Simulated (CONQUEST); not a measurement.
Crystal: Sr.

```
Sr
1.0
     4.30253    0.00000    0.00000
     0.00000    4.30253    0.00000
     0.00000    0.00000    6.08470
Sr
2
Direct
  0.00000 0.00000 0.00000
  0.50000 0.50000 0.50000
```

| Property | Result |
| --- | --- |
| Program | CONQUEST 1.3 |
| Task | single point |
| Functional | PBE |
| Potentials or basis | PseudoDojo NC PBE, DZP, grid cutoff 120 Ha |
| k mesh | 6 × 6 × 5 |
| Occupations | fermi-dirac, width 0.05 eV |
| Spin | no spin polarisation |

On this cell: pressure -0.2 GPa; largest force zero by symmetry; band gap on the k mesh none (metal or under the smearing width).

The same run follows on a disturbed copy (atoms of the box moved at random, drawn with an rms of 0.05 Å):

```
Sr
1.0
     4.30253    0.00000    0.00000
     0.00000    4.30253    0.00000
     0.00000    0.00000    6.08470
Sr
2
Cartesian
  -0.0247 0.0004 0.0276
  2.1380 2.1869 3.0300
```

Task: What changes?

Result: The energy (extrapolated to zero smearing) moves by +1.1 meV/atom; pressure -0.2 GPa; largest force 0.080 eV/Å; band gap on the k mesh none (metal or under the smearing width).

Forces on the atoms (eV/Å):
```
Sr   0.016  0.034 -0.071
Sr  -0.014 -0.036  0.070
```

Caveats: the basis of atomic orbitals isn't converged, which shifts pressures, moduli and gaps; the box holds several primitive cells, so bands are folded and the points are those of the box's own zone (some runs); the run breaks the cell's symmetry a little (some runs).

Of two timed runs behind this (PBE single point), the shorter took 38 s of wall time and the longer 39 s, on one thread of AMD EPYC 7B13 (Zen 3). Launch command: `Conquest`. The hosts were shared with other jobs.
